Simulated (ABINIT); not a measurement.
The system is GaP.

```
CELL_PARAMETERS angstrom
3.84172 0.00000 0.00000
-1.92086 3.32703 0.00000
0.00000 0.00000 6.33293
ATOMIC_POSITIONS crystal
Ga 0.33333 0.66667 0.00005
Ga 0.66667 0.33333 0.50005
P 0.33333 0.66667 0.37395
P 0.66667 0.33333 0.87395
```

Measurements of this composition are mostly on another form, of space group No. 216.

Base run:

```yaml
Program: ABINIT 10.8.3 (patched build)
Functional: r2SCAN
Potentials_or_basis: PseudoDojo NC SR PBE v0.4.1 standard
Cutoff: 1306 eV
k_mesh: 6 × 6 × 3
Occupations: fermi-dirac, width 0.05 eV
Spin: no spin polarisation
```

Its results: band gap on the k mesh 1.56 eV, direct; pressure -0.5 GPa.

Problem. After a change of settings the same cell gave: band gap on the k mesh 1.55 eV, direct; pressure -1.2 GPa. Which change was it?
A. potentials or basis from PseudoDojo NC SR PBE v0.4.1 standard to JTH PAW PBE v2.0; cutoff from 1306 eV to 653 eV
B. potentials or basis from PseudoDojo NC SR PBE v0.4.1 standard to unnamed-code PAW PBE default generated set, frozen core; cutoff from 1306 eV to 490 eV
C. potentials or basis from PseudoDojo NC SR PBE v0.4.1 standard to unnamed-code NC r2SCAN; cutoff from 1306 eV to 1469 eV
D. potentials or basis from PseudoDojo NC SR PBE v0.4.1 standard to SG15 NC PBE v1.2; cutoff from 1306 eV to 2014 eV

Solution. D.

Caveats: the potentials were made for another functional, which shifts forces and pressure; an odd mesh through Γ misses points on the zone boundary, where band edges often lie; a meta-GGA on potentials with a model core is unreliable (some runs).

Run times: 5 timed runs behind this (r2SCAN single point; inputs of 4 atoms) needed 35 s to 12 min of wall time each (median 3.6 min), on 4 MPI ranks of Arm Neoverse V1. Launch command: `mpirun --bind-to none -np 4 abinit run.abi > log 2>&1`. The hosts were shared, so the times are rough.
